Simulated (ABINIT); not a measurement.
# MoP (P-6m2) in ABINIT: settings compared, part 2 of 2

ABINIT 10.8.3 (patched build). The steps go on from the part before.

### Step 3. Single point, PBE

run.abi reads:

```
# Pseudopotentials
pp_dirpath "./"
pseudos "Mo.GGA_PBE-JTH.xml, P.GGA_PBE-JTH.xml"

# Structure
acell 3.223 3.223 3.191 Angstrom
rprim
     1.0000000000     0.0000000000     0.0000000000
    -0.5000000000     0.8660254038     0.0000000000
     0.0000000000     0.0000000000     1.0000000000
ntypat 2
znucl 42 15
natom 2
typat 1 2
xred
     0.0000000000     0.0000000000     0.0000000000
     0.3333333333     0.6666666667     0.5000000000

# Plane-wave basis
ecut 20.0
pawecutdg 40.0

# k points
kptopt 1
ngkpt 13 13 10
nshiftk 1
shiftk 0.0 0.0 0.0

# Exchange and correlation
ixc 11

# Bands and occupations
nband 14
occopt 3
tsmear 0.05 eV

# SCF cycle
nstep 100
tolvrs 1.0e-9

# Output
iomode 3
prtwf 0
prteig 0
prtebands 0
enunit 2
prtden 1
prtvha 1
prtvclmb 1
prtpot 1
```

Potentials or basis: JTH PAW PBE v2.0.

Run with:

```bash
$ abinit run.abi > log 2>&1
```

run.abo:

```text
.Version 10.8.3 of ABINIT
 Symmetries : space group P-6 m 2 (#187); Bravais hP (primitive hexag.)
================================================================================
 Values of the parameters that define the memory need of the present run
     intxc =       0    ionmov =       0      iscf =      17    lmnmax =      18
     lnmax =       6     mgfft =      27  mpssoang =       3    mqgrid =    3001
     natom =       2  nloc_mem =       2    nspden =       1   nspinor =       1
    nsppol =       1      nsym =      12    n1xccc =       1    ntypat =       2
    occopt =       3   xclevel =       2
       mpw =         844          nfft =       19683          nkpt =         126
 PAW method is used; the additional fine FFT grid is defined by:
   mgfftf=        36    nfftf =     46656
================================================================================
================================================================================

--------------------------------------------------------------------------------
------------- Echo of variables that govern the present computation ------------
--------------------------------------------------------------------------------
 -outvars: echo values of preprocessed input variables --------
            acell      6.0905873038E+00  6.0905873038E+00  6.0301160678E+00 Bohr
              amu      9.59400000E+01  3.09737620E+01
             ecut      2.00000000E+01 Hartree
           enunit           2
                       outvar_i_n : Printing only first  50 k-points.
              ixc          11
                       outvar_i_n : Printing only first  50 k-points.
         kptrlatt       13    0    0      0   13    0      0    0   10
          kptrlen      6.03011607E+01
            natom           2
            nband          14
            ngfft          27      27      27
          ngfftdg          36      36      36
             nkpt         126
            nstep         100
             nsym          12
           ntypat           2
                       prtocc : prtvol=0, do not print more k-points.
           occopt           3
        pawecutdg      4.00000000E+01 Hartree
         pawxcdev           0
        prtebands           0
           prteig           0
           prtpot           1
         prtvclmb           1
           prtvha           1
            prtwf           0
            rprim      1.0000000000E+00  0.0000000000E+00  0.0000000000E+00
                      -5.0000000000E-01  8.6602540380E-01  0.0000000000E+00
                       0.0000000000E+00  0.0000000000E+00  1.0000000000E+00
[... 166 lines left out ...]
 prteigrs : prtvol=0 or 1, do not print more k-points.

 Fermi (or HOMO) energy (eV) =  13.17212   Average Vxc (eV)= -12.24738
 Eigenvalues (   eV  ) for nkpt= 126  k points:
 kpt#   1, nband= 14, wtk=  0.00059, kpt=  0.0000  0.0000  0.0000 (reduced coord)
 -48.05196  -22.20386  -21.98687  -21.98687   -0.78576    8.98481    9.85841    9.85841
  12.43690   13.43743   13.43743   17.28663   17.28663   18.72110
 prteigrs : prtvol=0 or 1, do not print more k-points.

--- !EnergyTerms
iteration_state     : {dtset: 1, }
comment             : Components of total free energy in Hartree
kinetic             :  1.24377552410098E+01
hartree             :  1.38546527462305E+01
xc                  : -6.20111040231475E+00
Ewald energy        : -6.32088257452499E+01
psp_core            :  2.76107467764502E+00
local_psp           : -4.55486249737678E+01
PAW spherical_terms :  1.03442609388734E+01
internal            : -7.55608175175737E+01
'-kT*entropy'       : -2.22674875189115E-04
total_energy        : -7.55610401924489E+01
total_energy_eV     : -2.05612064982482E+03
...

--- !EnergyTermsDC
iteration_state     : {dtset: 1, }
comment             : '"Double-counting" decomposition of free energy'
band_energy         : -5.17020525622599E+00
Ewald energy        : -6.32088257452499E+01
psp_core            :  2.76107467764502E+00
xc_dc               : -1.24939389211372E+01
PAW spherical_terms :  2.55108297648156E+00
internal            : -7.55608122684865E+01
'-kT*entropy'       : -2.22674875189115E-04
total_energy_dc     : -7.55610349433617E+01
total_energy_dc_eV  : -2.05612050698988E+03
...

--- !EnergyTermsWithPAWCore
iteration_state     : {dtset: 1, }
comment             : 'Components of total free energy, including PAW core contributions'
Total energy        : -4.39116865639496E+03
Total energy DC     : -4.39116865114588E+03
Total energy (eV)   : -1.19489786380409E+05
Total energy DC (eV): -1.19489786237574E+05
...

 Cartesian components of stress tensor (hartree/bohr^3)
  sigma(1 1)= -1.05961239E-04  sigma(3 2)=  0.00000000E+00
  sigma(2 2)= -1.05961240E-04  sigma(3 1)=  0.00000000E+00
  sigma(3 3)= -7.97836784E-05  sigma(2 1)=  0.00000000E+00

-Cartesian components of stress tensor (GPa)         [Pressure=  2.8608E+00 GPa]
- sigma(1 1)= -3.11748728E+00  sigma(3 2)=  0.00000000E+00
- sigma(2 2)= -3.11748730E+00  sigma(3 1)=  0.00000000E+00
- sigma(3 3)= -2.34731686E+00  sigma(2 1)=  0.00000000E+00

== END DATASET(S) ==============================================================
================================================================================

 -outvars: echo values of variables after computation  --------
            acell      6.0905873038E+00  6.0905873038E+00  6.0301160678E+00 Bohr
           etotal     -7.5561034943E+01
            fcart     -8.8419887569E-29 -5.1049245889E-29 -0.0000000000E+00
                       8.8419887569E-29  5.1049245889E-29 -0.0000000000E+00
            rprim      1.0000000000E+00  0.0000000000E+00  0.0000000000E+00
                      -5.0000000000E-01  8.6602540380E-01  0.0000000000E+00
                       0.0000000000E+00  0.0000000000E+00  1.0000000000E+00
           strten     -1.0596123907E-04 -1.0596123958E-04 -7.9783678412E-05
                       0.0000000000E+00  0.0000000000E+00  0.0000000000E+00
           xangst      0.0000000000E+00  0.0000000000E+00  0.0000000000E+00
                      -5.9637480139E-17  1.8607999176E+00  1.5955000000E+00
             xred      0.0000000000E+00  0.0000000000E+00  0.0000000000E+00
                       3.3333333333E-01  6.6666666667E-01  5.0000000000E-01
 Calculation completed.
```

What came out:

```yaml
Free_energy: -2056.1205 eV
Pressure: 2.9 GPa
Band_gap_on_the_k_mesh: none (metal or under the smearing width)
Valence_electrons_inside_the_program's_atomic_spheres: Mo 11.34; P 1.59
```

Stress tensor (GPa, compression positive):
```
3.12 0.00 0.00
0.00 3.12 0.00
0.00 0.00 2.35
```

### Step 4. Single point, LDA

run.abi reads:

```
pp_dirpath "./"
pseudos "Mo.LDA_PW-JTH.xml, P.LDA_PW-JTH.xml"

acell 3*1.0 Angstrom
rprim
     3.2230000000     0.0000000000     0.0000000000
    -1.6115000000     2.7911998764     0.0000000000
     0.0000000000     0.0000000000     3.1910000000
ntypat 2
znucl 42 15
natom 2
typat 1 2
xcart
     0.0000000000     0.0000000000     0.0000000000
    -0.0000000002     1.8607999177     1.5955000000 Angstrom

ecut 20.0
pawecutdg 40.0

kptopt 1
ngkpt 13 13 10
nshiftk 1
shiftk 0.0 0.0 0.0

ixc 7

nband 14
occopt 3
tsmear 0.00183747

nstep 100
tolvrs 1.0e-9

iomode 3
prtwf 0
prtden 0
prteig 0
prtebands 0
enunit 1
```

Potentials or basis: JTH PAW LDA v2.0.

Run with:

```bash
$ abinit run.abi > log 2>&1
```

It converged, with:

* Free energy: -2063.2087 eV
* Pressure: -7.1 GPa
* Band gap on the k mesh: none (metal or under the smearing width)
* Valence electrons inside the program's atomic spheres: Mo 11.35; P 1.61

Stress tensor (GPa, compression positive):
```
-6.27  0.00  0.00
 0.00 -6.27  0.00
 0.00  0.00 -8.67
```

Levels at points of the mesh, in eV from the Fermi level:
```
           k point  band 8  band 9  band 10  band 11  band 12  band 13
(0.00, 0.00, 0.00)   -3.31   -0.72     0.27     0.27     4.10     4.10
(0.00, 0.00, 0.50)   -2.72   -1.69    -1.69     1.28     2.93     2.93
```

### Step 5. The runs side by side

| level | potentials or basis | k mesh | mesh quality | gap on the mesh (eV) | pressure (GPa) |
| --- | --- | --- | --- | --- | --- |
| PBE | JTH PAW PBE v2.0 | 4 × 4 × 3 | coarse | none | 3.5 |
| PBE | JTH PAW PBE v2.0 | 13 × 13 × 10 | not flagged | none | 2.9 |
| LDA | JTH PAW LDA v2.0 | 13 × 13 × 10 | not flagged | none | -7.1 |

Alike in all rows: task single point; no spin polarisation; cell as given; cutoff (eV) 544; smearing fermi-dirac 0.05 eV.

Caveats: some runs use coarse meshes.

Absolute energies hang on the potentials; compare differences alone.
